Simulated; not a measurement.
# Debugging a calculation of Hf2S

The input below was meant for crystalline Hf2S, with PBEsol, plane waves and PAW.

```yaml
crystal:
  lattice:
    - [3.3742737662, 0.0, 0.0]
    - [-1.6871368831, 2.9222068008, 0.0]
    - [0.0, 0.0, 11.71740703]
  atoms:
    - { symbol: Hf, position: [0.6666666667, 0.3333333333, 0.89981164] }
    - { symbol: Hf, position: [0.3333333333, 0.6666666667, 0.39981164] }
    - { symbol: Hf, position: [0.6666666667, 0.3333333333, 0.60018836] }
    - { symbol: Hf, position: [0.3333333333, 0.6666666667, 0.10018836] }
    - { symbol: S, position: [0.0, 0.0, 0.75] }
    - { symbol: S, position: [0.0, 0.0, 0.25] }
basis:
  ecutwfc: 420
kpoints:
  mp_grid: { grid: [12, 12, 4] }
hamiltonian:
  xc: pbesol
scf:
  occupations: { method: gaussian, width: 0.1 }
  n_extra_bands: 0
output:
  forces: true
  stress: true
  eigenvalues: true
```

Command:

```bash
dft run input.yaml --threads 1 --pin off --max-ram 2560MiB --backend cpu --events-out ev --progress --plain --runs-dir out
```

Output, shortened:

```text
Error: inconsistent input (scf.n_extra_bands, scf.occupations.method): n_bands = 58 leaves no empty band above the 58 bands per channel that the deck's 116 electrons occupy, and the occupations search for the Fermi level (a smearing at a finite width, or tetrahedra): a level found among occupied bands alone can fill a metal as an insulator …
```

Problem. Name the fault and the cure.

Solution. The fault is no empty bands beside a smearing. A smearing spreads electrons over states above the Fermi level, and these must be among the bands solved. The cure is more bands.

Fix:

```diff
 scf:
-  n_extra_bands: 0
```

Result of the mended run: a pressure of -2.84 GPa, a largest force of 0.195 eV/Å, no gap.

Time of the mended run: 27 s on 1 thread of Arm Neoverse V2 (shared host), peak memory 0.57 GiB.